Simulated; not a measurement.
# LaNiC2: how the settings move a single-point run

How sensitive is a single-point run of LaNiC2 to its settings? A reference run comes first, then one run with altered input.

Computed with an electronic-structure code (reference: DFT, PBEsol, PAW with the program's default frozen-core files, scalar-relativistic, unless a step's input says otherwise).

**1. The structure to begin with**

Symmetry: Amm2, No. 38, orthorhombic system. The conventional cell has a = 3.710 Å, b = 4.213 Å, c = 5.681 Å, α = 90.00°, β = 90.00°, γ = 90.00°. Around La (site symmetry mm2) lie 8 C at 2.60 to 2.63 Å and 6 Ni at 2.88 to 2.89 Å. Ni (site symmetry mm2) has 4 C at 1.83 to 1.87 Å in its first shell of neighbours. C (site symmetry m) has 1 C at 1.26 Å and 2 Ni at 1.83 to 1.87 Å in its first shell of neighbours.

As a file:

```
CELL_PARAMETERS angstrom
3.71030 0.00000 0.00000
0.00000 2.10673 2.84040
0.00000 -2.10673 2.84040
ATOMIC_POSITIONS crystal
La 0.00000 0.00054 0.00054
Ni 0.50000 0.61158 0.61158
C 0.50000 0.45108 0.15180
C 0.50000 0.15180 0.45108
```

**2. Reference**

input.yaml reads:

```yaml
crystal:
  lattice:
    - [3.7103028822, 0.0, 0.0]
    - [0.0, 2.1067272454, 2.840404691]
    - [0.0, -2.1067272454, 2.840404691]
  atoms:
    - { symbol: La, position: [0.0, 0.00053969, 0.00053969] }
    - { symbol: Ni, position: [0.5, 0.61157844, 0.61157844], spin: 1.5 }
    - { symbol: C, position: [0.5, 0.45107842, 0.15180245] }
    - { symbol: C, position: [0.5, 0.15180245, 0.45107842] }
magnetization:
  spin_polarized: true
kpoints:
  mp_grid: { grid: [7, 8, 8] }
scf:
  occupations: { method: fermi_dirac, width: 0.03 }
  lower_state_search: "off"
hamiltonian:
  xc: pbesol
  pseudopotentials: { kind: paw }
output:
  forces: true
  stress: true
  eigenvalues: true
  populations: true
```

Run with:

```
> dft run input.yaml --threads 2 --pin off --max-ram 6144MiB --backend cpu --events-out ev --progress --plain --runs-dir out
```

Excerpt of the output:

```text
[...]
Basis set: ecut = 420 eV, 855 PW (Γ), exchange–correlation on 50×48×48 points (8 copies of the dense FFT grid, shifted against one another)
[...]
Magnetic group: BNS 38.187 (UNI 285), of the structure as read, at distance tolerance 3.5e-5 Å
k-points: 84 of 448 (time reversal used)
[...]
SCF iter   1: F=—  HF=-12460.879739 eV  |F-HF|=—  |Δ(HF+E_count)|=         —  Δρ=1.61e-1 (↑1.61e-1 ↓6.35e-2)  dr2=1.59e1  dr2_m=1.29e0  M=0.534 μB ∫|m|=0.748 μB  β_m=0.30  ethr=3.10e-3  ⟨swp⟩=5.0  Hψ=15927  notcnv=0
preconditioner: auto → Kerker (q_TF=auto, 2.647 Å⁻¹)  [metal: Δε(μ)=0.005 eV  Ē_g=10.143 eV  σ=0.030 eV  W_gap=0.04  n_scr=16 (ndim 8)  ℏωp=29.0 eV  f_vac=0.000  D(μ)=1.91/eV (n_scr^D=20)]
[...]
SCF iter   2: F=—  HF=-12460.121131 eV  |F-HF|=—  |Δ(HF+E_count)|=   7.59e-1  Δρ=1.35e-1 (↑3.03e-2 ↓1.35e-1)  dr2=6.04e0  dr2_m=1.74e0  M=0.260 μB ∫|m|=0.351 μB  β_m=0.30  ethr=3.10e-3  ⟨swp⟩=3.9  Hψ=11249  notcnv=0  defer=122
[...]
SCF iter  16: F=-12459.470700 eV  HF=-12459.470700 eV  |F-HF|=8.13e-10  |Δ(HF+E_count)|=   1.73e-9  Δρ=1.62e-6 (↑1.62e-6 ↓6.84e-7)  dr2=1.34e-9  dr2_m=2.59e-10  M=0.000 μB ∫|m|=0.000 μB  β_m=0.93  ethr=1.76e-10  ⟨swp⟩=3.0  Hψ=13971  notcnv=0
SCF iter  17: F=-12459.470700 eV  HF=-12459.470700 eV  |F-HF|=0.00e0  |Δ(HF+E_count)|=  1.44e-10  Δρ=2.45e-7 (↑2.45e-7 ↓1.71e-7)  dr2=2.66e-11  dr2_m=1.37e-11  M=0.000 μB ∫|m|=0.000 μB  ethr=3.61e-12  ⟨swp⟩=2.0  Hψ=11191  notcnv=0
[...]
SCF converged after 17 iterations
Magnetization: 0.0000 μB (18.5000 up, 18.5000 down)
[...]
Free energy (F): -12459.470700 eV
[...]
E sigma→0 (E₀):  -12459.467724 eV
[...]
Fermi energy:    17.612812 eV
[...]
  P = ⅓ Tr σ = 50.8200 GPa (508.200 kbar)
[...]
```

Wall time 10 s (2 threads of Intel Xeon 6975P-C (Granite Rapids), shared host); peak memory 0.54 GiB.

**3. Changing settings: occupations.method methfessel_paxton, occupations.width 0.3**

Changes to input.yaml since step 2:

```diff
@@ -15,3 +15,3 @@
 scf:
-  occupations: { method: fermi_dirac, width: 0.03 }
+  occupations: { method: methfessel_paxton, width: 0.3 }
   lower_state_search: "off"
```

Run with:

```
> dft run input.yaml --threads 2 --pin off --max-ram 6144MiB --backend cpu --events-out ev --progress --plain --runs-dir out
```

The log of the run:

```text
La: projections on atomic orbitals take those of the free atom [Kr 4d10] 4f0 5s2 5p6 5d1 6s2, of charge +0.00 (hamiltonian.pseudopotentials.projection_atoms); the dataset's partial waves leave at most 1.9e-5 of an orbital's norm unspanned inside its sphere
Engine: dft
Pseudopotentials: kind: paw
Pseudopotential: La, paw, valence charge 11, recommended cutoff 420 eV (normal)
Pseudopotential: Ni, paw, valence charge 18, recommended cutoff 420 eV (normal)
Pseudopotential: C, paw, valence charge 4, recommended cutoff 420 eV (normal)
Functional definition: PBEsol
  exchange = pbesol_x
  correlation = pbesol_c
Crystal: 4 atoms, lattice volume = 44.405 Å³
Basis set: ecut = 420 eV, 855 PW (Γ), exchange–correlation on 50×48×48 points (8 copies of the dense FFT grid, shifted against one another)
Bands: 24, of which v1, the nominal top of the filled ones, is band 19 counted from 1 (18 counted from 0)
Symmetry: 4 space group operations
Space group: Amm2 (ITA 38), of the structure as read, at distance tolerance 3.5e-5 Å
Magnetic group: BNS 38.187 (UNI 285), of the structure as read, at distance tolerance 3.5e-5 Å
k-points: 84 of 448 (time reversal used)
Non-local potential: La, projectors of the file, l = 0: 3, l = 1: 2, l = 2: 2, l = 3: 3
Non-local potential: Ni, projectors of the file, l = 0: 3, l = 1: 2, l = 2: 3, l = 3: 1
Non-local potential: C, projectors of the file, l = 0: 2, l = 1: 2, l = 2: 1
PAW form: soft (Blöchl's): semilocal exchange-correlation on the pseudo side does not see the compensation charge
PAW frozen core: La, regenerated for the run's functional, and the local potential with it (the file was generated under x = pbe(κ = 0.804, μ = 0.2195149727645171), c = pbe(β = 0.06672455060314922))
PAW frozen core: Ni, regenerated for the run's functional, and the local potential with it (the file was generated under x = pbe(κ = 0.804, μ = 0.2195149727645171), c = pbe(β = 0.06672455060314922))
PAW frozen core: C, regenerated for the run's functional, and the local potential with it (the file was generated under x = pbe(κ = 0.804, μ = 0.2195149727645171), c = pbe(β = 0.06672455060314922))
PAW one-centre angular grid: La, 590 points (default); XC on 64 Gauss nodes
PAW one-centre angular grid: Ni, 590 points (default); XC on 64 Gauss nodes
PAW one-centre angular grid: C, 110 points (default); XC on 64 Gauss nodes
Initial density: superposition of atomic densities (chi_scale 0.1, normalization cell, long waves kept (reshape's long-wave potential 0.00 eV rms))
Starting moments: Σ|m| = 1.5 μB on 1 of 4 sites
Initial wavefunctions: pseudopotential atomic-orbital guess
Functional: x = pbesol(κ = 0.804, μ = 0.12345679012345678), c = pbesol(β = 0.046)
SCF iter   1: F=—  HF=-12460.878045 eV  |F-HF|=—  |Δ(HF+E_count)|=         —  Δρ=1.61e-1 (↑1.61e-1 ↓6.34e-2)  dr2=1.59e1  dr2_m=1.29e0  M=0.533 μB ∫|m|=0.748 μB  β_m=0.30  ethr=3.10e-3  ⟨swp⟩=4.3  Hψ=15499  notcnv=0
preconditioner: auto → Kerker (q_TF=auto, 2.647 Å⁻¹)  [metal: Δε(μ)=0.005 eV  Ē_g=10.143 eV  σ=0.300 eV  W_gap=0.01  n_scr=16 (ndim 8)  ℏωp=29.0 eV  f_vac=0.000  D(μ)=1.79/eV (n_scr^D=16)]
spin=Collinear: Kerker preconditioning applied to the charge; magnetization (m = ρ↑ − ρ↓) channel mixes plain (no charge-response kernel on spin).
SCF iter   2: F=—  HF=-12460.117834 eV  |F-HF|=—  |Δ(HF+E_count)|=   7.60e-1  S|Δr|=    0.00e0  Δρ=1.35e-1 (↑3.03e-2 ↓1.35e-1)  dr2=5.99e0  dr2_m=1.76e0  M=0.257 μB ∫|m|=0.348 μB  β_m=0.30  ethr=3.10e-3  ⟨swp⟩=3.5  Hψ=10922  notcnv=0  defer=33
SCF iter   3: F=—  HF=-12459.501253 eV  |F-HF|=—  |Δ(HF+E_count)|=   6.17e-1  S|Δr|=    0.00e0  Δρ=5.25e-2 (↑5.08e-2 ↓5.25e-2)  dr2=7.46e-1  dr2_m=8.67e-1  M=0.227 μB ∫|m|=0.341 μB  β_m=0.30  ethr=3.10e-3  ⟨swp⟩=2.0  Hψ=9185  notcnv=0  defer=58
SCF iter   4: F=—  HF=-12459.407406 eV  |F-HF|=—  |Δ(HF+E_count)|=   9.38e-2  S|Δr|=    0.00e0  Δρ=3.98e-2 (↑3.98e-2 ↓3.41e-2)  dr2=5.62e-2  dr2_m=5.42e-1  M=0.190 μB ∫|m|=0.281 μB  β_m=0.30  ethr=2.02e-3  ⟨swp⟩=2.0  Hψ=7489  notcnv=0  defer=58
SCF iter   5: F=—  HF=-12459.432507 eV  |F-HF|=—  |Δ(HF+E_count)|=   2.51e-2  S|Δr|=    0.00e0  Δρ=3.81e-2 (↑2.13e-2 ↓3.81e-2)  dr2=1.43e-1  dr2_m=3.54e-1  M=0.150 μB ∫|m|=0.224 μB  β_m=0.30  ethr=1.52e-4  ⟨swp⟩=2.1  Hψ=7908  notcnv=0  defer=55
SCF iter   6: F=—  HF=-12459.432366 eV  |F-HF|=—  |Δ(HF+E_count)|=   1.40e-4  S|Δr|=    0.00e0  Δρ=2.44e-2 (↑2.44e-2 ↓2.16e-2)  dr2=4.34e-3  dr2_m=2.15e-1  M=0.123 μB ∫|m|=0.188 μB  β_m=0.30  ethr=1.52e-4  ⟨swp⟩=2.0  Hψ=5579  notcnv=0  defer=54
SCF iter   7: F=—  HF=-12459.447330 eV  |F-HF|=—  |Δ(HF+E_count)|=   1.50e-2  S|Δr|=    0.00e0  Δρ=2.06e-2 (↑2.06e-2 ↓1.59e-2)  dr2=7.69e-3  dr2_m=1.35e-1  M=0.100 μB ∫|m|=0.155 μB  β_m=0.30  ethr=1.17e-5  ⟨swp⟩=2.0  Hψ=7044  notcnv=0  defer=56
Mixer restart at iter 7: flushing history
spin-set hold released at iteration 7 (site moments contracting): the magnetisation degrees of freedom join the quasi-Newton model from the next iteration; the mixer history was flushed
SCF iter   8: F=—  HF=-12459.455724 eV  |F-HF|=—  |Δ(HF+E_count)|=   8.39e-3  S|Δr|=    0.00e0  Δρ=1.47e-2 (↑1.47e-2 ↓1.45e-2)  dr2=7.06e-4  dr2_m=8.62e-2  M=0.081 μB ∫|m|=0.127 μB  β_m=0.65  ethr=1.17e-5  ⟨swp⟩=1.5  Hψ=4839  notcnv=0  defer=56
SCF iter   9: F=—  HF=-12459.504116 eV  |F-HF|=—  |Δ(HF+E_count)|=   4.84e-2  S|Δr|=    0.00e0  Δρ=1.84e-2 (↑1.84e-2 ↓1.38e-2)  dr2=3.08e-1  dr2_m=2.22e-3  M=0.018 μB ∫|m|=0.030 μB  β_m=0.25  ethr=1.91e-6  ⟨swp⟩=3.6  Hψ=10703  notcnv=0  defer=56  recentre
SCF iter  10: F=—  HF=-12459.467355 eV  |F-HF|=—  |Δ(HF+E_count)|=   3.68e-2  S|Δr|=    0.00e0  Δρ=6.59e-3 (↑5.95e-3 ↓6.59e-3)  dr2=2.62e-4  dr2_m=1.60e-2  M=0.038 μB ∫|m|=0.061 μB  β_m=0.71  ethr=1.91e-6  ⟨swp⟩=3.8  Hψ=11759  notcnv=0  defer=55
SCF iter  11: F=—  HF=-12459.470052 eV  |F-HF|=—  |Δ(HF+E_count)|=   2.70e-3  S|Δr|=    0.00e0  Δρ=9.27e-4 (↑6.32e-4 ↓9.27e-4)  dr2=6.94e-4  dr2_m=2.47e-5  M=0.004 μB ∫|m|=0.007 μB  β_m=0.86  ethr=7.09e-7  ⟨swp⟩=2.9  Hψ=7794  notcnv=0  defer=55
SCF iter  12: F=—  HF=-12459.470060 eV  |F-HF|=—  |Δ(HF+E_count)|=   7.91e-6  S|Δr|=    0.00e0  Δρ=3.69e-4 (↑2.97e-4 ↓3.69e-4)  dr2=1.45e-4  dr2_m=8.70e-7  M=0.001 μB ∫|m|=0.001 μB  β_m=0.78  ethr=7.09e-7  ⟨swp⟩=2.3  Hψ=5561  notcnv=0  defer=55
SCF iter  13: F=—  HF=-12459.470045 eV  |F-HF|=—  |Δ(HF+E_count)|=   1.52e-5  S|Δr|=    0.00e0  Δρ=6.10e-5 (↑6.10e-5 ↓4.65e-5)  dr2=3.05e-6  dr2_m=9.00e-8  M=0.001 μB ∫|m|=0.001 μB  β_m=0.89  ethr=3.91e-7  ⟨swp⟩=2.0  Hψ=5357  notcnv=0  defer=55
SCF iter  14: F=—  HF=-12459.470062 eV  |F-HF|=—  |Δ(HF+E_count)|=   1.71e-5  S|Δr|=    0.00e0  Δρ=8.11e-6 (↑8.11e-6 ↓7.43e-6)  dr2=1.06e-7  dr2_m=5.66e-9  M=0.000 μB ∫|m|=0.000 μB  β_m=0.93  ethr=8.24e-9  ⟨swp⟩=2.1  Hψ=6600  notcnv=0  defer=55
iter 15 did not close the SCF: its close was put off for a magnetic moment that had not settled (scf_convergence_deferred on its scf_iter line)
SCF iter  15: F=-12459.470062 eV  HF=-12459.470062 eV  |F-HF|=2.69e-8  |Δ(HF+E_count)|=   5.42e-9  S|Δr|=    0.00e0  Δρ=6.21e-6 (↑6.21e-6 ↓4.06e-6)  dr2=3.78e-8  dr2_m=7.93e-10  M=0.000 μB ∫|m|=0.000 μB  β_m=0.96  ethr=2.70e-10  ⟨swp⟩=7.9  Hψ=18419  notcnv=0
iter 16 did not close the SCF: its close was put off for a magnetic moment that had not settled (scf_convergence_deferred on its scf_iter line)
SCF iter  16: F=-12459.470062 eV  HF=-12459.470062 eV  |F-HF|=1.17e-9  |Δ(HF+E_count)|=   2.76e-9  S|Δr|=    0.00e0  Δρ=1.55e-6 (↑1.55e-6 ↓6.22e-7)  dr2=1.59e-9  dr2_m=1.55e-10  M=-0.000 μB ∫|m|=0.000 μB  β_m=0.97  ethr=1.02e-10  ⟨swp⟩=2.7  Hψ=12364  notcnv=0
SCF iter  17: F=-12459.470062 eV  HF=-12459.470062 eV  |F-HF|=3.64e-12  |Δ(HF+E_count)|=  8.73e-11  S|Δr|=    0.00e0  Δρ=2.06e-7 (↑1.34e-7 ↓2.06e-7)  dr2=1.92e-11  dr2_m=8.85e-12  M=-0.000 μB ∫|m|=0.000 μB  ethr=4.31e-12  ⟨swp⟩=1.7  Hψ=10768  notcnv=0
WARN: the starting moments were not kept: the SCF closed with an absolute magnetisation of 4.9e-6 μB, where they sum to 1.5 μB in size (1 site). That is at most 0.1 of that sum. Measured as dr2_m measures the in/out step, that magnetisation stands 6.5e-12 eV from none, at or under the dr2_threshold of 1.0e-7 eV: it is no larger than a step whose dr2_m would equal this threshold. The system may hold no moment; this SCF shows only that its start led to no more than that. To try another start: raise the starting moments (crystal.atoms[].spin, magnetization.per_species, magnetization.initial_magnetization, or on a non-collinear deck that types none of these the spinor_matrix: blocks that start its atoms; where the total moment is fixed, keep their sum and leave initial_magnetization as it is; typed ones take the place of any that the run laid by itself, positive ones on a crystal's lanthanoids without a Hubbard term where scf.initial_density.shell_occupations: [] is typed) or, if the notice of its spin-set hold's release reads "site moments contracting" or "site moments show no strong build", lengthen the hold (scf.mixing.spin_hold: { on: { confirm: 4 } }). Each may lead to a state that holds a moment. A second SCF, from the converged charge density, with the starting moments and any scf.initial_density.shell_occupations laid on it anew, would have followed, and was not run: the deck does not ask for one (magnetization.retry_lost_moments is false, the default). To let it run, set magnetization.retry_lost_moments: true and run the deck again, where that key's refused combinations let it; where memory then withholds it, that run's warning says so.
SCF 1 converged in 17 iterations: F = -12459.470062 eV  dr2 = 1.92e-11
this state was not tested for a lower state beside it, because cold or Methfessel-Paxton smearing, or corrected tetrahedra, fill the levels in a way that the test cannot read (fill_not_monotonic; see scf.lower_state_search)
SCF converged after 17 iterations
Magnetization: -0.0000 μB (18.5000 up, 18.5000 down)
Absolute magnetization: 0.0000 μB (∫|ρ↑−ρ↓|, with the PAW one-centre terms)
Spin contamination: 0.0000 ħ² per cell (⟨S²⟩ above its minimum at these occupations)
Per-site moments (μB) at R_I (Å): [(-7.479848797787647e-7, 1.0725808256791582), (-1.2014316770836592e-6, 0.7541624631715005), (-1.5507397512076212e-8, 0.5201565929113233), (-1.5507397370095808e-8, 0.5201565929113233)]
Free energy (F): -12459.470062 eV
Harris-Foulkes:  -12459.470062 eV  (|F-HF|=3.64e-12)
Internal energy: -12459.463118 eV  (E = F + TS)
E sigma→0 (E₀):  -12459.468326 eV
Entropy (-TS):   -0.006944 eV (-1.736 meV/atom)
Fermi energy:    17.611265 eV
--- Per-component energies (eV) ---
  E_band       = -220.184497
  E_kinetic    = 678.413065
  E_local      = -4893.130422  (includes V_loc(G=0)·N_el)
  E_nonlocal   = 786.921991
  E_hartree    = 2095.663584
  E_xc         = -328.269849
  E_vxc        = -388.435346  (∫ρ·V_xc dr)
  E_paw        = -7111.375844  (= ΣΔE_a)
  E_vpaw       = -595.281627  (= ΣTr[D̂ρ^β])
  E_aug_tail   = 0.000538  (compensation charges beyond the density's cutoff)
  E_ewald      = -3688.095181
  E_core_change = 0.408999  (= ΣΔE_core)
  E_smearing   = -0.006944  (= −TS)
  E_closure    = -0.000000  (closes the sum)
  Σ components = -12459.470062   (vs F -12459.470062, Δ=0.00e0)
--- Forces (eV/Å), atoms counted from 1 ---
  atom   1  La    -0.00000000     0.00000000    -0.16657679
  atom   2  Ni     0.00000000    -0.00000000     0.09301489
  atom   3  C     -0.00000000     4.67269959     0.03678066
  atom   4  C      0.00000000    -4.67269959     0.03678066
  max |Σ_I F_I| component: 5.80e-7 eV/Å
--- Stress (GPa, compression-positive) ---
       36.779585       0.000000       0.000000
        0.000000      69.167815      -0.000000
        0.000000      -0.000000      46.617212
  P = ⅓ Tr σ = 50.8549 GPa (508.549 kbar)
--- Band table (eV; the first three rows and the last of 168) ---
  k-point 0 ↑: bands = ["-86.5357", "-47.2464", "-47.2218", "-46.8259", "-14.3698", "0.7241", "1.6612", "2.1677", "2.6079", "8.8129", "10.3932", "11.7881", "13.3013", "13.4548", "14.1991", "14.7611", "15.5893", "16.4033", "17.7823", "18.4344", "18.4938", "20.1766", "20.8050", "20.9861"]
  k-point 1 ↑: bands = ["-86.5357", "-47.2465", "-47.2219", "-46.8259", "-14.3420", "0.5080", "1.7055", "2.1386", "2.6825", "8.7636", "10.3697", "12.0387", "12.9800", "13.6523", "14.2453", "14.7591", "15.2743", "16.1995", "17.8366", "18.6023", "18.6886", "20.2646", "20.8145", "20.8589"]
  k-point 2 ↑: bands = ["-86.5357", "-47.2468", "-47.2222", "-46.8258", "-14.2736", "0.0083", "1.8164", "2.1382", "2.8148", "8.5825", "10.5335", "12.3050", "12.3864", "14.0235", "14.3116", "14.5810", "14.8062", "16.0108", "17.8893", "18.6851", "19.2346", "20.4714", "20.7985", "20.8369"]
  k-point 83 ↓: bands = ["-86.5356", "-47.2480", "-47.2228", "-46.8262", "-13.9309", "0.4354", "0.8425", "1.5057", "1.6579", "9.0428", "9.3551", "11.7859", "13.2168", "13.2485", "14.4401", "14.9888", "15.0601", "15.6309", "17.6370", "19.8864", "20.4832", "20.6525", "20.6734", "20.8124"]
--- Löwdin populations: 4 sites ---
  site symbol       q [e]    m [muB]
     0     La     10.8989    -0.0000
     1     Ni     17.2033    -0.0000
     2      C      4.3699    -0.0000
     3      C      4.3699    -0.0000
  spilling = 0.004268 (of n_electrons = 37.000000)
```

Wall time 9.8 s (2 threads of Intel Xeon 6975P-C (Granite Rapids), shared host); peak memory 0.53 GiB.

Changing the smearing moves the energy by -0.2 meV/atom (σ→0 values), and the largest force goes from 4.70 to 4.67 eV/Å.

**4. All runs together**

```tsv
run	ending	energy change	pressure (GPa)	gap (eV)	force (eV/Å)	cycles	time
reference	converged	0	50.8	0.00	4.70	17	10 s
1: occupations.method methfessel_paxton, occupations.width 0.3	converged	-0.2 meV/atom (σ→0)	50.9	0.00	4.67	17	9.8 s
```

Residual by cycle in the longest SCF loop of each run; runs are numbered as in the table. The quantity is the density residual dr2, in eV.

```tsv
cycle	reference	run 1
1	15.9	15.9
2	6.04	5.99
4	0.0555	0.0562
5	0.138	0.143
7	0.00792	0.00769
8	7.6e-4	7.1e-4
10	2.8e-4	2.6e-4
11	6.2e-4	6.9e-4
13	2.7e-6	3.1e-6
14	2.6e-7	1.1e-7
16	1.3e-9	1.6e-9
17	2.7e-11	1.9e-11
```

Changing the smearing moves the energy by -0.2 meV/atom (σ→0 values), and the largest force goes from 4.70 to 4.67 eV/Å. The structure is not at rest: the sound run finds 51 GPa, so these are no properties of the relaxed crystal. 
